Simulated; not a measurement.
# ScAl: how the free axis answers a strain

ScAl, Pm-3m, a = 3.344 Å. The structure is a Materials Project entry; whether it is the stable form wasn't checked. The program: PBEsol, PAW, 420 eV, Γ-centred 16×16×16 mesh on 2 atoms, Gaussian smearing 0.10 eV; no spin polarisation. Series: uniaxial strain along c, with a, b and atoms relaxed; x is the strain in per cent. y is the change of a in per cent of 3.344 Å.

```
x (%) y (%)
 -6.0      ?
 -4.0   1.73
 -2.0   0.86
  0.0   0.00
  2.0  -0.83
  4.0  -1.70
  6.0  -2.54
```

Task: Fit y = c1 x + c2 x² to the other rows, say what c1 measures, and predict the missing y.

Result: Least squares on the rows shown. y = −0.4280 x + 0.0008757 x². So −c1 = 0.428 is Poisson's ratio for this pair of axes. At x = -6.0 the fit asked for gives 2.60 %. The run gave 2.61 %, so the fit is 0.01 % too low, within the rms miss on the fitted rows (0.01 %).

Cost: 7 of the runs behind this (inputs of 2 atoms) took 3 to 55 s of wall time each (median 40 s), on one thread of Arm Neoverse V2 or Intel Xeon Platinum 8375C (Ice Lake). The hosts were shared, and the program was a development build.
